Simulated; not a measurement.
Method: DFT PBE, scalar-relativistic, plane waves, PAW. All cells share a 420 eV cutoff and Γ-centred k meshes spaced at most about 0.3 Å⁻¹ (about 0.25 or finer for metals, 2π included). No spin polarisation.

Temperature and zero-point effects are left out.

Two relaxed structures of SnP3:

A.

```xyz
4
Lattice="-1.8897 1.8897 5.2124 1.8897 -1.8897 5.2124 1.8897 1.8897 -5.2124" Properties=species:S:1:pos:R:3 pbc="T T T"
Sn    0.0000    0.0000    0.0000
P     0.0000    0.0000    7.7319
P     0.0000    0.0000    2.6929
P     0.0000    0.0000    5.2124
```

B.

```xyz
8
Lattice="3.7216 2.1486 3.6096 -3.7216 2.1486 3.6096 0.0000 -4.2973 3.6096" Properties=species:S:1:pos:R:3 pbc="T T T"
Sn    0.0000    0.0000    2.7466
Sn    0.0000    0.0000    8.0820
P     2.0117   -1.1615    6.6938
P     0.0000    2.3229    6.6938
P    -2.0117   -1.1615    6.6938
P    -2.0117    1.1615    4.1349
P     2.0117    1.1615    4.1349
P     0.0000   -2.3229    4.1349
```

Question: Which would you expect to be lower, and how large is the difference?

Answer: B is lower, by 238 meV/atom. A has space group I4/mmm (No. 139), 18.6 Å³/atom and no gap on its mesh; B has space group R-3m (No. 166), 21.6 Å³/atom and no gap. Counting P atoms around Sn (those within 1.25 times the shortest such distance or 1.15 times the sum of covalent radii, 1.27 where that leaves under three; a plus sign parts nearer from farther groups), A has Sn 6 and B has Sn 3+3. B holds P–P units of three or more atoms (shortest 2.24 Å); in A the shortest P–P distance is 2.52 Å, near bonding range too. The lower one is the more open, so pressure narrows the difference. In A, around Sn lie 6 P at 2.67–2.69 Å; P on a site of symmetry 4mm has 1 P at 2.52 Å, 4 P at 2.68 Å and 1 Sn at 2.69 Å; P on a site of symmetry 4/mmm is surrounded by 2 P at 2.52 Å and 4 Sn at 2.67 Å. In B, around Sn lie 3 P at 2.71 Å and 3 P at 2.97 Å; around P lie 2 P at 2.24 Å, 1 Sn at 2.71 Å and 1 Sn at 2.97 Å. Origin: A, invented; B, reached from a cell as deposited in COD, among other starts. Checks on B: no imaginary mode at Γ (other wave vectors untested).

In I4/mmm an odd number of electrons in the primitive cell allows no gap without spin; a larger cell or a magnetic state could open one. Cells relaxed within their symmetry can be saddle points.
